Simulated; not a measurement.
Two inputs for LiScB4H16

This input was run with an electronic-structure code:

```yaml
crystal:
  lattice:
    - [4.241186, -4.40742, 0.0]
    - [4.241186, 4.40742, 0.0]
    - [0.0, 0.0, 11.643057]
  atoms:
    - { symbol: Li, position: [0.0, 0.0, 0.442121] }
    - { symbol: Li, position: [0.0, 0.0, 0.942121] }
    - { symbol: Sc, position: [0.5, 0.5, 0.234535] }
    - { symbol: Sc, position: [0.5, 0.5, 0.734535] }
    - { symbol: B, position: [0.748044, 0.721137, 0.861897] }
    - { symbol: B, position: [0.251956, 0.278863, 0.861897] }
    - { symbol: B, position: [0.27307, 0.718305, 0.633818] }
    - { symbol: B, position: [0.72693, 0.281695, 0.633818] }
    - { symbol: B, position: [0.281695, 0.72693, 0.133818] }
    - { symbol: B, position: [0.718305, 0.27307, 0.133818] }
    - { symbol: B, position: [0.278863, 0.251956, 0.361897] }
    - { symbol: B, position: [0.721137, 0.748044, 0.361897] }
    - { symbol: H, position: [0.759678, 0.724985, 0.75549] }
    - { symbol: H, position: [0.240322, 0.275015, 0.75549] }
    - { symbol: H, position: [0.221664, 0.710525, 0.73693] }
    - { symbol: H, position: [0.778336, 0.289475, 0.73693] }
    - { symbol: H, position: [0.289475, 0.778336, 0.23693] }
    - { symbol: H, position: [0.710525, 0.221664, 0.23693] }
    - { symbol: H, position: [0.275015, 0.240322, 0.25549] }
    - { symbol: H, position: [0.724985, 0.759678, 0.25549] }
    - { symbol: H, position: [0.644546, 0.873308, 0.896466] }
    - { symbol: H, position: [0.355454, 0.126692, 0.896466] }
    - { symbol: H, position: [0.470121, 0.778255, 0.631556] }
    - { symbol: H, position: [0.529879, 0.221745, 0.631556] }
    - { symbol: H, position: [0.221745, 0.529879, 0.131556] }
    - { symbol: H, position: [0.778255, 0.470121, 0.131556] }
    - { symbol: H, position: [0.126692, 0.355454, 0.396466] }
    - { symbol: H, position: [0.873308, 0.644546, 0.396466] }
    - { symbol: H, position: [0.934723, 0.710871, 0.897339] }
    - { symbol: H, position: [0.065277, 0.289129, 0.897339] }
    - { symbol: H, position: [0.162847, 0.837655, 0.578531] }
    - { symbol: H, position: [0.837153, 0.162345, 0.578531] }
    - { symbol: H, position: [0.162345, 0.837153, 0.078531] }
    - { symbol: H, position: [0.837655, 0.162847, 0.078531] }
    - { symbol: H, position: [0.289129, 0.065277, 0.397339] }
    - { symbol: H, position: [0.710871, 0.934723, 0.397339] }
    - { symbol: H, position: [0.657155, 0.548267, 0.89443] }
    - { symbol: H, position: [0.342845, 0.451733, 0.89443] }
    - { symbol: H, position: [0.264062, 0.526566, 0.598418] }
    - { symbol: H, position: [0.735938, 0.473434, 0.598418] }
    - { symbol: H, position: [0.473434, 0.735938, 0.098418] }
    - { symbol: H, position: [0.526566, 0.264062, 0.098418] }
    - { symbol: H, position: [0.451733, 0.342845, 0.39443] }
    - { symbol: H, position: [0.548267, 0.657155, 0.39443] }
kpoints:
  mp_grid: { grid: [5, 5, 3] }
scf:
  occupations: { method: fermi_dirac, width: 0.02 }
  max_iter: 60
hamiltonian:
  xc: pbe
  pseudopotentials: { kind: paw }
  hubbard: { sites: [{ species: Sc, l: d, u_eff: 20.0 }] }
output:
  forces: true
  stress: true
  populations: true
  efg:
    quadrupole_moments_barn: { Li: -0.0401, Sc: -0.22, B: 0.04059, H: 0.00285783 }
    contact_densities: true
```

It converged. Of its output the block on the nuclei alone is shown, without the SCF iterations, energies, forces and stress (one atom of each set):

```
--- PAW observables at the nuclei: V_zz in 10²¹ V/m², potentials from the cell's mean, atoms counted from 1 ---
  atom   1  Li V_zz =    -0.222094   η = 0.0469   by run symmetry: allowed   C_q = +0.2153 MHz
            electrostatic potential = -160.939688 V   contact ρ = 94.320049 e/Å³
  atom   3  Sc V_zz =    -1.248862   η = 0.2148   by run symmetry: allowed   C_q = +6.6434 MHz
            electrostatic potential = -2353.420733 V   contact ρ = 48568.477433 e/Å³
  atom   5  B  V_zz =    -0.615076   η = 0.1394   by run symmetry: allowed   C_q = -0.6037 MHz
            electrostatic potential = -318.422729 V   contact ρ = 486.072311 e/Å³
  atom   7  B  V_zz =    -0.195276   η = 0.2749   by run symmetry: allowed   C_q = -0.1917 MHz
            electrostatic potential = -318.338963 V   contact ρ = 486.087747 e/Å³
  atom  13  H  V_zz =    +1.443096   η = 0.5071   by run symmetry: allowed   C_q = +0.0997 MHz
            electrostatic potential = -35.939891 V   contact ρ = 3.249828 e/Å³
  atom  15  H  V_zz =    +1.427871   η = 0.3859   by run symmetry: allowed   C_q = +0.0987 MHz
            electrostatic potential = -36.212072 V   contact ρ = 3.206390 e/Å³
  atom  21  H  V_zz =    +1.796256   η = 0.0669   by run symmetry: allowed   C_q = +0.1241 MHz
            electrostatic potential = -36.555637 V   contact ρ = 3.123492 e/Å³
  atom  23  H  V_zz =    +1.339961   η = 0.4997   by run symmetry: allowed   C_q = +0.0926 MHz
            electrostatic potential = -36.153932 V   contact ρ = 3.226348 e/Å³
  atom  29  H  V_zz =    +1.807068   η = 0.1549   by run symmetry: allowed   C_q = +0.1249 MHz
            electrostatic potential = -36.226864 V   contact ρ = 3.153933 e/Å³
  atom  31  H  V_zz =    +2.204263   η = 0.0098   by run symmetry: allowed   C_q = +0.1523 MHz
            electrostatic potential = -36.343798 V   contact ρ = 3.176535 e/Å³
  atom  37  H  V_zz =    +1.483788   η = 0.4517   by run symmetry: allowed   C_q = +0.1025 MHz
            electrostatic potential = -35.890008 V   contact ρ = 3.234694 e/Å³
  atom  39  H  V_zz =    +1.399142   η = 0.4108   by run symmetry: allowed   C_q = +0.0967 MHz
            electrostatic potential = -36.241358 V   contact ρ = 3.207387 e/Å³
```

(1) Can these gradients be trusted, and how do they compare with a run on standard settings?

Results:

(1) No. Against the standard input the change is `hamiltonian.hubbard`: not typed → {sites: [{species: Sc, l: d, u_eff: 20.0}]}; `scf.max_iter`: not typed → 60. A site carries the number of its first atom; V_zz in 10²¹ V/m².

```csv
site,atom,V_zz standard,η standard,V_zz here,η here
Li,1,-0.23,0.08,-0.22,0.05
Sc,3,-1.57,0.54,-1.25,0.21
B5,5,-0.67,0.65,-0.62,0.14
B7,7,-0.66,0.35,-0.20,0.27
H13,13,1.57,0.32,1.44,0.51
H15,15,1.56,0.23,1.43,0.39
H21,21,1.82,0.05,1.80,0.07
H23,23,1.50,0.29,1.34,0.50
H29,29,1.81,0.14,1.81,0.15
H31,31,2.19,0.01,2.20,0.01
H37,37,1.61,0.28,1.48,0.45
H39,39,1.54,0.23,1.40,0.41
```

The largest change of V_zz is on B7, from -0.66 to -0.20. In per cent, |V_zz| changes by -20 on Sc, -71 to -8 on B, -11 to +1 on H (all sites that start above 0.5). Where |V_zz| stays above 0.1, η moves most on B5, from 0.65 to 0.14. At these positions the changed run has forces up to 1.1 eV/Å, so its atoms aren't at their own equilibrium. Its pressure is 5 GPa, against 0 GPa in the reference run. SCF iterations: 7 and 8. The changed input holds an enormous U, so its numbers aren't properties of the crystal.

On the reference run: With these PAW files V_zz is typically within 2 to 3 % of all-electron values, but misses above 10 % occur on Li. The lattice is static: at room temperature BH₄ may turn and average the couplings of its hydrogen.

Of two timed runs behind this (inputs of 44 atoms), the shorter needed 1.8 min of wall time and the longer 2.1 min, on one thread of Arm Neoverse V1. Launch command: `dft run input.yaml --threads 1 --pin off --max-ram 2560MiB --backend cpu --events-out ev --progress --plain --runs-dir out`. The hosts were shared with other jobs. The program was a development build.
